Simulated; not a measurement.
Input and command of a calculation (plane waves; scalar-relativistic PAW potentials unless the input names others):

```yaml
crystal:
  lattice:
    - [3.604304784, 0.0, 0.0]
    - [0.0, 3.604304784, 0.0]
    - [0.0, 0.0, 5.2639672632]
  atoms:
    - { symbol: Hf, position: [0.5, 0.5, 0.5] }
    - { symbol: Hf, position: [0.0, 0.0, 0.0] }
    - { symbol: O, position: [0.0, 0.5, 0.6932520948] }
    - { symbol: O, position: [0.5, 0.0, 0.8067479052] }
    - { symbol: O, position: [0.5, 0.0, 0.3067479052] }
    - { symbol: O, position: [0.0, 0.5, 0.1932520948] }
basis:
  ecutwfc: 420
kpoints:
  mp_grid: { grid: [8, 7, 7] }
hamiltonian:
  xc: pbe
scf:
  occupations: { method: gaussian, width: 0.05 }
  max_iter: 80
output:
  forces: true
  eigenvalues: true
  stress: true
```

```bash
dft run input.yaml --threads 1 --pin off --max-ram 2560MiB --backend cpu --events-out ev --progress --plain --runs-dir out
```

Abridged log:
```
Warning: crystal.symmetry: narrowed to the stabiliser of the k-point mesh — unitary ops 16 → 8; excluded 8 operations that carry a point of the 8×7×7 mesh (shift [0, 0, 0]) off the mesh (the run samples exactly the mesh kpoints.mp_grid names, as under crystal.symmetry.detect: false, and its converged state has the mesh's symmetry, not the crystal's; ε∞, the Born charges and the force constants of a linear response (`dielectric:` by the response, `phonons.method: dfpt`) are averaged over those of the crystal's operations that the state keeps within a tolerance, where `mesh_tensors`, `unaveraged ...
Basis set: ecut = 420 eV, 1321 PW (Γ), exchange–correlation on 50×50×72 points (8 copies of the dense FFT grid, shifted against one another)
Bands: 46, of which v1, the nominal top of the filled ones, is band 38 counted from 1 (37 counted from 0)
Symmetry: 8 space group operations
k-points: 80 of 392
SCF iter   1: F=—  HF=-33723.038627 eV  |F-HF|=—  |Δ(HF+E_count)|=         —  Δρ=3.04e-3  dr2=1.61e-3  ethr=1.77e-3  ⟨swp⟩=5.8  Hψ=11767  notcnv=0
SCF iter   2: F=—  HF=-33723.039748 eV  |F-HF|=—  |Δ(HF+E_count)|=   1.12e-3  Δρ=1.62e-3  dr2=5.61e-4  ethr=2.12e-6  ⟨swp⟩=2.5  Hψ=7185  notcnv=0
SCF iter   3: F=—  HF=-33723.040195 eV  |F-HF|=—  |Δ(HF+E_count)|=   4.48e-4  Δρ=4.33e-4  dr2=9.86e-5  ethr=7.39e-7  ⟨swp⟩=2.0  Hψ=5860  notcnv=0
automatic band count: iteration 3 solves 44 bands in place of 46: the levels show a gap, and the empty bands left out lie too high to hold charge; the band table lists the bands solved (type scf.n_extra_bands for more)
SCF iter   4: F=—  HF=-33723.040045 eV  |F-HF|=—  |Δ(HF+E_count)|=   1.50e-4  Δρ=1.42e-4  dr2=1.19e-5  ethr=1.30e-7  ⟨swp⟩=2.0  Hψ=5818  notcnv=0
SCF iter   5: F=—  HF=-33723.040053 eV  |F-HF|=—  |Δ(HF+E_count)|=   8.05e-6  Δρ=6.19e-5  dr2=3.05e-6  ethr=1.56e-8  ⟨swp⟩=2.1  Hψ=5405  notcnv=0
SCF iter   6: F=—  HF=-33723.040056 eV  |F-HF|=—  |Δ(HF+E_count)|=   2.41e-6  Δρ=2.51e-5  dr2=5.23e-7  ethr=4.02e-9  ⟨swp⟩=2.5  Hψ=6102  notcnv=0
SCF iter   7: F=-33723.040056 eV  HF=-33723.040056 eV  |F-HF|=8.50e-8  |Δ(HF+E_count)|=   3.44e-7  Δρ=1.44e-5  dr2=9.73e-8  ethr=1.32e-10  ⟨swp⟩=6.1  Hψ=16434  notcnv=0
SCF 1 converged in 7 iterations: F = -33723.040056 eV  dr2 = 9.73e-8
SCF converged after 7 iterations
Free energy (F): -33723.040056 eV
Harris-Foulkes:  -33723.040056 eV  (|F-HF|=8.50e-8)
Internal energy: -33723.040056 eV  (E = F + TS)
E sigma→0 (E₀):  -33723.040056 eV
Fermi energy:    16.690954 eV
--- Forces (eV/Å), atoms counted from 1 ---
  atom   1  Hf     0.00000000     0.00000000    -0.00002989
  atom   2  Hf     0.00000000     0.00000000     0.00002989
  atom   3  O      0.00000000     0.00000000     0.00022419
  atom   4  O      0.00000000     0.00000000    -0.00022419
  atom   5  O      0.00000000     0.00000000    -0.00022445
  atom   6  O      0.00000000     0.00000000     0.00022445
--- Stress (GPa, compression-positive) ---
        0.025755       0.000000       0.000000
        0.000000       0.025179       0.000000
        0.000000       0.000000       0.025491
  P = ⅓ Tr σ = 0.0255 GPa (0.255 kbar)
```

One setting here is unusual or wrong in general: a mesh that breaks the symmetry (kpoints.mp_grid.grid: [8, 8, 6] → [8, 7, 7]). For this cell it did little harm to the result: the run converged in 7 SCF iterations (reference: 8) with an energy at zero smearing within 0.01 meV/atom of the reference's, pressure 0.03 GPa, largest force 0.000 eV/Å, gap on the mesh 4.67 eV. The program drops the symmetry operations that the mesh breaks, which leaves more k-points to solve, 80 here. A reference run from the same start on usual settings converged with pressure 0.02 GPa, largest force 0.000 eV/Å, gap on the mesh 4.67 eV.

The run took 11 s on 1 thread of Arm Neoverse V2, with other jobs on the host, peak memory 0.44 GiB.